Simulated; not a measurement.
ScF3:

```
CELL_PARAMETERS angstrom
4.01245 0.00000 0.00000
0.00000 4.01245 0.00000
0.00000 0.00000 4.01245
ATOMIC_POSITIONS crystal
Sc 0.00000 0.00000 0.00000
F 0.00000 0.00000 0.50000
F 0.00000 0.50000 0.00000
F 0.50000 0.00000 0.00000
```

Base run:

* Program: an electronic-structure code
* Functional: PBEsol
* Potentials or basis: all-electron LAPW, scalar-relativistic
* Cutoff: 384 eV
* Density cutoff: 1535 eV
* Basis error allowed: 0.001 eV/atom
* k mesh: 7 × 7 × 7
* Occupations: fermi-dirac, width 0.05 eV
* Spin: no spin polarisation

Its results: band gap on the k mesh 6.32 eV, indirect (least direct gap 6.82 eV); pressure 0.6 GPa.

Question: The run is repeated on the same cell with these changes: functional from PBEsol to LDA; basis error allowed from 0.001 eV/atom to 0.002 eV/atom. What comes out?

Answer: Band gap on the k mesh 6.24 eV, indirect (least direct gap 6.75 eV); pressure -2.9 GPa.

Caveats: an odd mesh through Γ misses points on the zone boundary, where band edges often lie (some runs).

Not every run made on this cell is shown here.

Wall time of the runs with 4 atoms in the input: LDA band structure, 12 s on 2 threads of Arm Neoverse V1; PBEsol single point, 13 s on 2 threads of Intel Xeon at 2.5 GHz (Skylake/Cascade Lake). The times give a sense of scale, and aren't a controlled comparison. The hosts were shared, and the program was a development build.
